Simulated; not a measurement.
# CdTe: ab initio molecular dynamics

Aim: for CdTe, run short molecular dynamics at set temperatures.

Computed with an electronic-structure code (DFT PBE, scalar-relativistic, plane waves, PAW, unless a step's input says otherwise).

1 further run of the same task is left out (set aside as unsound or not needed).

### Step 1. Starting point

Symmetry: P6_422, No. 181, hexagonal system. The conventional cell has a = 4.618 Å, b = 4.618 Å, c = 10.481 Å, α = 90.00°, β = 90.00°, γ = 120.00°. Cd (site symmetry 222) has 4 Te at 2.90 Å as nearest neighbours. Around Te (site symmetry 222) lie 4 Cd at 2.90 Å.

As a file:

```
Cd Te
1.0
     4.61796   -7.99854    0.00000
    -9.23592    0.00000    0.00000
     0.00000    0.00000  -10.48122
Cd Te
12 12
Cartesian
  -3.4634 -1.9998 -3.4937
  -1.1544 -5.9991 -3.4937
  -8.0813 -1.9998 -3.4937
  -5.7724 -5.9991 -3.4937
  -1.1544 -1.9995 0.0000
  1.1546 -5.9987 0.0000
  -5.7724 -1.9995 0.0000
  -3.4634 -5.9987 0.0000
  -0.0002 -3.9993 -6.9875
  2.3088 -7.9985 -6.9875
  -4.6182 -3.9993 -6.9875
  -2.3092 -7.9985 -6.9875
  -3.4635 -1.9997 -8.7344
  -1.1545 -5.9989 -8.7344
  -8.0814 -1.9997 -8.7344
  -5.7724 -5.9989 -8.7344
  -1.1545 -1.9996 -5.2406
  1.1545 -5.9989 -5.2406
  -5.7724 -1.9996 -5.2406
  -3.4635 -5.9989 -5.2406
  -2.3090 0.0000 -1.7469
  0.0000 -3.9993 -1.7469
  -6.9270 0.0000 -1.7469
  -4.6180 -3.9993 -1.7469
```

It goes back to an entry of the Materials Project, which need not be the stable form.

It is built from the cell relaxed beforehand with the same method (32.26 Å³/atom).

### Step 2. Reference: the perfect supercell

File input.yaml:

```yaml
crystal:
  lattice:
    - [4.6179594762, -7.99854044, 0.0]
    - [-9.2359189524, -1.0e-10, 0.0]
    - [0.0, 0.0, -10.4812242292]
  atoms:
    - { symbol: Cd, position: [0.2500208107, 0.5, 0.3333333333] }
    - { symbol: Cd, position: [0.7500208107, 0.5, 0.3333333333] }
    - { symbol: Cd, position: [0.2500208107, 1.0, 0.3333333333] }
    - { symbol: Cd, position: [0.7500208107, 1.0, 0.3333333333] }
    - { symbol: Cd, position: [0.2499791893, 0.2499791893, 0.0] }
    - { symbol: Cd, position: [0.7499791893, 0.2499791893, 0.0] }
    - { symbol: Cd, position: [0.2499791893, 0.7499791893, 0.0] }
    - { symbol: Cd, position: [0.7499791893, 0.7499791893, 0.0] }
    - { symbol: Cd, position: [0.5, 0.2500208107, 0.6666666667] }
    - { symbol: Cd, position: [1.0, 0.2500208107, 0.6666666667] }
    - { symbol: Cd, position: [0.5, 0.7500208107, 0.6666666667] }
    - { symbol: Cd, position: [1.0, 0.7500208107, 0.6666666667] }
    - { symbol: Te, position: [0.2500028066, 0.5, 0.8333333333] }
    - { symbol: Te, position: [0.7500028066, 0.5, 0.8333333333] }
    - { symbol: Te, position: [0.2500028066, 1.0, 0.8333333333] }
    - { symbol: Te, position: [0.7500028066, 1.0, 0.8333333333] }
    - { symbol: Te, position: [0.2499971934, 0.2499971934, 0.5] }
    - { symbol: Te, position: [0.7499971934, 0.2499971934, 0.5] }
    - { symbol: Te, position: [0.2499971934, 0.7499971934, 0.5] }
    - { symbol: Te, position: [0.7499971934, 0.7499971934, 0.5] }
    - { symbol: Te, position: [0.0, 0.2500028066, 0.1666666667] }
    - { symbol: Te, position: [0.5, 0.2500028066, 0.1666666667] }
    - { symbol: Te, position: [0.0, 0.7500028066, 0.1666666667] }
    - { symbol: Te, position: [0.5, 0.7500028066, 0.1666666667] }
  symmetry: { detect: false }
basis:
  ecutwfc: 420
kpoints:
  mp_grid: { grid: [3, 3, 2], shift: [0.0, 0.0, 0.5] }
hamiltonian:
  xc: pbe
scf:
  occupations: { method: gaussian, width: 0.1 }
output:
  forces: true
  stress: true
  eigenvalues: true
```

On the command line:

```console
$ dft run input.yaml --threads 4 --pin off --max-ram 9216MiB --backend cpu --events-out ev --progress --plain --runs-dir out
```

The program printed, cut to the lines that bear on the results:

```text
Warning: RAYON_NUM_THREADS=4 ignored (pool sized by the plan → 4); use --threads N
[...]
Pseudopotentials: kind: paw
Pseudopotential: Cd, paw, valence charge 20, recommended cutoff 420 eV (normal), Cd.paw
Pseudopotential: Te, paw, valence charge 16, recommended cutoff 420 eV (normal), Te.paw
Functional definition: PBE
[...]
Crystal: 24 atoms, lattice volume = 774.289 Å³
Basis set: ecut = 420 eV, 15191 PW (Γ), exchange–correlation on 128×128×144 points (8 copies of the dense FFT grid, shifted against one another)
Bands: 260, of which v1, the nominal top of the filled ones, is band 216 counted from 1 (215 counted from 0)
Symmetry: 1 space group operations
k-points: 9 of 18 (time reversal used)
[...]
SCF iter   1: F=—  HF=-182821.582458 eV  |F-HF|=—  |Δ(HF+E_count)|=         —  Δρ=1.24e-3  dr2=2.16e-2  ethr=1.77e-3  ⟨swp⟩=6.8  Hψ=8856  notcnv=0  defer=77
[...]
SCF iter   8: F=-182821.583439 eV  HF=-182821.583439 eV  |F-HF|=1.57e-9  |Δ(HF+E_count)|=   1.11e-8  Δρ=4.31e-7  dr2=1.96e-9  ethr=2.31e-11  ⟨swp⟩=4.0  Hψ=6714  notcnv=0
[...]
SCF converged after 8 iterations
Free energy (F): -182821.583439 eV
[...]
E sigma→0 (E₀):  -182821.583439 eV
Fermi energy:    8.654887 eV
[...]
--- Forces (eV/Å), atoms counted from 1 ---
  atom   1  Cd    -0.00004281     0.00007435    -0.00000028
  atom   2  Cd    -0.00004267     0.00007437     0.00000025
  atom   3  Cd    -0.00004283     0.00007385    -0.00000017
  atom   4  Cd    -0.00004298     0.00007417     0.00000012
  atom   5  Cd    -0.00004287    -0.00007433    -0.00000012
  atom   6  Cd    -0.00004297    -0.00007415    -0.00000042
  atom   7  Cd    -0.00004292    -0.00007419     0.00000025
  atom   8  Cd    -0.00004274    -0.00007420    -0.00000002
[...]
--- Stress (GPa, compression-positive) ---
        0.026293       0.000000       0.000000
        0.000000       0.026293      -0.000000
        0.000000      -0.000000      -0.101788
  P = ⅓ Tr σ = -0.0164 GPa (-0.164 kbar)
--- Band table (eV; the first three rows and the last of 9) ---
[...]
```

Run time: 44 s. Hardware: 4 threads of AMD EPYC 7R43 (Zen 3), shared host; peak memory 4 GiB.

### Step 3. The perfect supercell under the smearing of the next run

Edit input.yaml of step 2 so:

```diff
@@ -30,3 +30,2 @@
     - { symbol: Te, position: [0.5, 0.7500028066, 0.1666666667] }
-  symmetry: { detect: false }
 basis:
@@ -38,3 +37,3 @@
 scf:
-  occupations: { method: gaussian, width: 0.1 }
+  occupations: { method: fermi_dirac, width: 0.05 }
 output:
```

On the command line:

```console
$ dft run input.yaml --threads 4 --pin off --max-ram 9216MiB --backend cpu --events-out ev --progress --plain --runs-dir out
```

The program printed, cut to the lines that bear on the results:

```text
[...]
SCF converged after 8 iterations
Free energy (F): -182821.583439 eV
[...]
E sigma→0 (E₀):  -182821.583437 eV
Entropy (-TS):   -0.000006 eV (-0.000 meV/atom)
Fermi energy:    8.656083 eV
[...]
--- Forces (eV/Å), atoms counted from 1 ---
  atom   1  Cd    -0.00004284     0.00007420    -0.00000000
  atom   2  Cd    -0.00004284     0.00007420    -0.00000000
  atom   3  Cd    -0.00004284     0.00007420     0.00000000
  atom   4  Cd    -0.00004284     0.00007420    -0.00000000
  atom   5  Cd    -0.00004284    -0.00007420     0.00000000
  atom   6  Cd    -0.00004284    -0.00007420     0.00000000
  atom   7  Cd    -0.00004284    -0.00007420     0.00000000
  atom   8  Cd    -0.00004284    -0.00007420     0.00000000
[...]
--- Stress (GPa, compression-positive) ---
        0.026297       0.000000      -0.000000
       -0.000000       0.026297       0.000000
       -0.000000       0.000000      -0.101780
  P = ⅓ Tr σ = -0.0164 GPa (-0.164 kbar)
--- Band table (eV) ---
[...]
```

Run time: 20 s. Hardware: 4 threads of AMD EPYC 7R43 (Zen 3), shared host; peak memory 3.5 GiB.

### Step 4. Molecular dynamics, 300 K

44 steps of 3 fs with a Langevin thermostat, velocities drawn for 300 K, at 1.03 times the reference volume.

Edit input.yaml of step 3 so:

```diff
@@ -2,5 +2,5 @@
   lattice:
-    - [4.6179594762, -7.99854044, 0.0]
-    - [-9.2359189524, -1.0e-10, 0.0]
-    - [0.0, 0.0, -10.4812242292]
+    - [4.663684821, -8.0777390604, 0.0]
+    - [-9.327369642, -1.0e-10, 0.0]
+    - [0.0, 0.0, -10.5850054759]
   atoms:
@@ -38,2 +38,4 @@
   occupations: { method: fermi_dirac, width: 0.05 }
+  lower_state_search: "off"
+  convergence: { dr2_threshold: 1.0e-07 }
 output:
@@ -41,2 +43,9 @@
   stress: true
-  eigenvalues: true
+md:
+  timestep: 3.0
+  n_steps: 44
+  ensemble: nvt_langevin
+  temperature: 300.0
+  initial_velocities: maxwell_boltzmann
+  seed: 92454
+  friction: 0.02
```

On the command line:

```console
$ dft run input.yaml --threads 4 --pin off --max-ram 9216MiB --backend cpu --events-out ev --progress --plain --runs-dir out
```

The program printed, cut to the lines that bear on the results:

```text
Warning: md: disabling space-group detection — thermal motion breaks the input geometry's symmetry, so no spatial operation reduces the k-mesh or symmetrises the density; time reversal is kept, so that k and −k are solved as one point where they differ and the mesh holds both, and exact [...]
Warning: output.stress: scf.convergence.dr2_threshold = 1e-7 eV (the SCF's general default) is looser than the 2.4e-9 eV advised for a printed stress (1e-10 eV for each atom of the cell: 24). What an SCF threshold leaves in a stress goes as its square root, and in the free energy as the [...]
Warning: RAYON_NUM_THREADS=4 ignored (pool sized by the plan → 4); use --threads N
[...]
Pseudopotentials: kind: paw
Pseudopotential: Cd, paw, valence charge 20, recommended cutoff 420 eV (normal), Cd.paw
Pseudopotential: Te, paw, valence charge 16, recommended cutoff 420 eV (normal), Te.paw
Functional definition: PBE
[...]
Crystal: 24 atoms, lattice volume = 797.517 Å³
Basis set: ecut = 420 eV, 15611 PW (Γ), exchange–correlation on 128×128×144 points (8 copies of the dense FFT grid, shifted against one another)
Bands: 260, of which v1, the nominal top of the filled ones, is band 216 counted from 1 (215 counted from 0)
Symmetry: 1 space group operations
k-points: 9 of 18 (time reversal used)
[...]
SCF iter   1: F=—  HF=-182821.498454 eV  |F-HF|=—  |Δ(HF+E_count)|=         —  Δρ=1.26e-3  dr2=2.22e-2  ethr=1.77e-3  ⟨swp⟩=6.1  Hψ=8362  notcnv=0  defer=151
[...]
md step     0: t =     0.00 fs  T =   287.5 K  F+E_penalty+E_count = -182821.50015622 eV  E_kin = 0.891894 eV  P_inst = -0.9812 GPa  (8 SCF iters)
[...]
md step     1: t =     3.00 fs  T =   263.7 K  F+E_penalty+E_count = -182821.49712200 eV  E_kin = 0.818160 eV  P_inst = -0.9891 GPa  (6 SCF iters)
[...]
SCF iter   4: F=—  HF=-182821.488097 eV  |F-HF|=—  |Δ(HF+E_count)|=   2.51e-4  Δρ=1.23e-5  dr2=1.51e-6  ethr=3.79e-9  ⟨swp⟩=2.0  Hψ=3206  notcnv=0  defer=1
```

### Step 5. More of the same log: dynamics (nvt_langevin) at 300 K, volume x 1.03

Output, continued, cut to the lines that bear on the results:

```text
SCF iter   5: F=—  HF=-182821.488098 eV  |F-HF|=—  |Δ(HF+E_count)|=   1.34e-7  Δρ=4.55e-6  dr2=1.88e-7  ethr=3.49e-10  ⟨swp⟩=2.0  Hψ=4144  notcnv=0  defer=1
[...]
md step     2: t =     6.00 fs  T =   298.3 K  F+E_penalty+E_count = -182821.48809768 eV  E_kin = 0.925440 eV  P_inst = -0.9690 GPa  (6 SCF iters)
[...]
md step    12: t =    36.00 fs  T =   237.0 K  F+E_penalty+E_count = -182821.16731604 eV  E_kin = 0.735080 eV  P_inst = -0.7784 GPa  (4 SCF iters)
[...]
md step    22: t =    66.00 fs  T =   174.3 K  F+E_penalty+E_count = -182820.82008800 eV  E_kin = 0.540680 eV  P_inst = -0.5904 GPa  (4 SCF iters)
[...]
md step    32: t =    96.00 fs  T =   253.3 K  F+E_penalty+E_count = -182820.72862688 eV  E_kin = 0.785688 eV  P_inst = -0.4961 GPa  (5 SCF iters)
[...]
SCF converged after 6 iterations
Free energy (F): -182820.748836 eV
[...]
E sigma→0 (E₀):  -182820.748829 eV
Entropy (-TS):   -0.000014 eV (-0.001 meV/atom)
Fermi energy:    8.214864 eV
[...]
--- Forces (eV/Å), atoms counted from 1 ---
  atom   1  Cd     0.11720526     0.13131354    -0.45655225
  atom   2  Cd    -0.24236275     0.19353152     0.19367481
  atom   3  Cd    -0.09065069    -0.15376377     0.24408515
  atom   4  Cd     0.60564074     0.49999563    -0.23617755
  atom   5  Cd     0.17336081    -0.16262634     0.06108317
  atom   6  Cd    -0.27060368     0.30415258     0.02228796
  atom   7  Cd     0.16574221     0.13294767    -0.11559165
  atom   8  Cd     0.19450726    -0.20190140     0.56926149
[...]
--- Stress (GPa, compression-positive) ---
       -0.779011       0.040635      -0.170981
        0.040635      -0.444188      -0.228618
       -0.170981      -0.228618      -0.727032
  P = ⅓ Tr σ = -0.6501 GPa (-6.501 kbar)
--- MD trajectory: 44 steps, t = 0.0 → 132.0 fs ---
  final state: T = 221.1 K   F+E_penalty+E_count = -182820.74883591 eV   E_kin = 0.685956 eV
```

Wall time 28 min (4 threads of AMD EPYC 7R43 (Zen 3), shared host); peak memory 5 GiB.

### Step 6. The trajectory in numbers

Every 2 steps (energy changes from step 0; pressure with its kinetic part):

| time (fs) | T (K) | potential (meV/atom) | pressure (GPa) |
| --- | --- | --- | --- |
| 0.0 | 288 | 0.0 | -1.0 |
| 6.0 | 298 | 0.5 | -1.0 |
| 12.0 | 292 | 1.9 | -0.9 |
| 18.0 | 310 | 4.2 | -0.9 |
| 24.0 | 302 | 7.4 | -0.9 |
| 30.0 | 226 | 10.7 | -0.8 |
| 36.0 | 237 | 13.9 | -0.8 |
| 42.0 | 250 | 17.0 | -0.7 |
| 48.0 | 257 | 20.3 | -0.7 |
| 54.0 | 228 | 23.2 | -0.6 |
| 60.0 | 198 | 25.9 | -0.6 |
| 66.0 | 174 | 28.3 | -0.6 |
| 72.0 | 200 | 30.3 | -0.5 |
| 78.0 | 211 | 31.0 | -0.5 |
| 84.0 | 220 | 31.2 | -0.5 |
| 90.0 | 290 | 31.5 | -0.5 |
| 96.0 | 253 | 32.1 | -0.5 |
| 102.0 | 237 | 32.6 | -0.5 |
| 108.0 | 280 | 33.2 | -0.5 |
| 114.0 | 272 | 33.4 | -0.5 |
| 120.0 | 241 | 32.8 | -0.5 |
| 126.0 | 254 | 32.0 | -0.5 |
| 132.0 | 221 | 31.3 | -0.6 |

Positions and forces at chosen times:

```xyz
24
Lattice="4.664 -8.078 0.000 -9.327 0.000 0.000 0.000 0.000 -10.585" Properties=species:S:1:pos:R:3:forces:R:3 pbc="T T T" time_fs=87.0 T_K=259
Cd   -3.505   -2.103   -3.499    0.156    0.324   -0.230
Cd   -1.072   -6.035   -3.669   -0.815   -0.034    0.497
Cd   -8.198   -1.933   -3.615   -0.177   -0.172    0.422
Cd   -5.934   -6.236   -3.635    0.622    0.317    0.195
Cd   -1.102   -1.895   -0.049    0.517   -0.369    0.200
Cd    1.207   -6.141    0.001   -0.311    0.296    0.100
Cd   -5.926   -2.091   -0.009    0.444    0.054   -0.253
Cd   -3.583   -6.028   -0.182    0.327   -0.284    0.538
Cd   -0.040   -4.069   -7.070    0.023   -0.037   -0.313
Cd    2.213   -8.148   -7.024    0.147   -0.010   -0.133
Cd   -4.710   -3.906   -6.987    0.182   -0.537   -0.663
Cd   -2.270   -8.063   -7.061   -0.049    0.264    0.028
Te   -3.330   -2.050   -8.872   -0.667   -0.122    0.172
Te   -1.172   -6.102   -8.818    0.000    0.190   -0.233
Te   -8.016   -1.977   -8.775   -0.771   -0.319   -0.106
Te   -5.819   -6.215   -8.923    0.163    0.422    0.493
Te   -1.189   -2.143   -5.284   -0.104    0.292   -0.004
Te    1.115   -6.106   -5.284    0.401    0.035   -0.640
Te   -5.895   -2.023   -5.339    0.266    0.257    0.456
Te   -3.592   -6.028   -5.391    0.158   -0.103    0.301
Te   -2.299   -0.006   -1.743   -0.232   -0.153   -0.476
Te   -0.058   -4.092   -1.708    0.297    0.228   -0.153
Te   -7.019    0.104   -1.871    0.199   -0.408   -0.012
Te   -4.562   -3.970   -1.751   -0.776   -0.131   -0.185
24
Lattice="4.664 -8.078 0.000 -9.327 0.000 0.000 0.000 0.000 -10.585" Properties=species:S:1:pos:R:3:forces:R:3 pbc="T T T" time_fs=132.0 T_K=221
Cd   -3.592   -2.048   -3.497    0.117    0.131   -0.457
Cd   -1.116   -6.075   -3.704   -0.242    0.194    0.194
Cd   -8.209   -1.969   -3.543   -0.091   -0.154    0.244
Cd   -5.907   -6.243   -3.595    0.606    0.500   -0.236
Cd   -1.045   -1.870   -0.041    0.173   -0.163    0.061
Cd    1.195   -6.124    0.000   -0.271    0.304    0.022
Cd   -5.900   -2.061   -0.014    0.166    0.133   -0.116
Cd   -3.588   -6.069   -0.204    0.195   -0.202    0.569
Cd   -0.133   -4.103   -7.043    0.073    0.251   -0.236
Cd    2.215   -8.251   -7.029    0.128    0.113    0.056
Cd   -4.719   -3.975   -7.029    0.005   -0.162   -0.483
Cd   -2.204   -8.037   -7.133   -0.235   -0.420    0.399
Te   -3.383   -2.078   -8.914   -0.399   -0.061    0.172
Te   -1.203   -6.090   -8.758    0.192    0.383   -0.981
Te   -8.035   -2.032   -8.784   -0.534   -0.116   -0.058
Te   -5.832   -6.244   -8.874    0.162    0.327    0.151
Te   -1.177   -2.185   -5.214   -0.345    0.437   -0.242
Te    1.117   -6.058   -5.373    0.540   -0.295   -0.095
Te   -5.935   -2.056   -5.290    0.350    0.187   -0.058
Te   -3.480   -5.994   -5.461   -0.349   -0.225    0.560
Te   -2.390   -0.025   -1.862    0.000   -0.042    0.291
Te   -0.093   -4.018   -1.796    0.315   -0.212    0.166
Te   -7.007    0.122   -1.951    0.107   -0.427    0.385
Te   -4.551   -3.917   -1.693   -0.663   -0.483   -0.309
```

Pair distribution functions g(r) over the second half, up to half the cell's height:

```csv
r (Å),Cd-Te,Cd-Cd
2.65,0.0,0.0
2.75,3.3,0.0
2.85,9.0,0.0
2.95,7.5,0.0
3.05,3.2,0.0
3.15,1.3,0.0
3.25,0.4,0.0
3.35,0.1,0.0
3.45,0.0,0.0
3.55,0.0,0.0
3.65,0.0,0.0
3.75,0.0,0.0
3.85,0.0,0.0
3.95,0.0,0.2
```

### Step 7. Summary of results

| quantity | value |
| --- | --- |
| mean temperature, second half (300 K run) | 240 K, spread 32 K |
| mean pressure, second half (300 K run) | -0.5 GPa |
| mean potential energy above the perfect cell (300 K run) | 35 meV/atom |
| mean square move, first to last frame (300 K run) | Cd 0.02, Te 0.02 Å² |

In words: Over the second half of the 300 K run the temperature averages 240 K, with a standard deviation of 32 K. Among the stored frames no atom gets farther than 0.2 Å from its first place (drift of the whole removed), against a shortest distance of 2.92 Å, so within this short run the atoms stay near their sites. The trajectories are far too short for converged averages. Spin-orbit coupling is left out, which matters for the bands of Te.
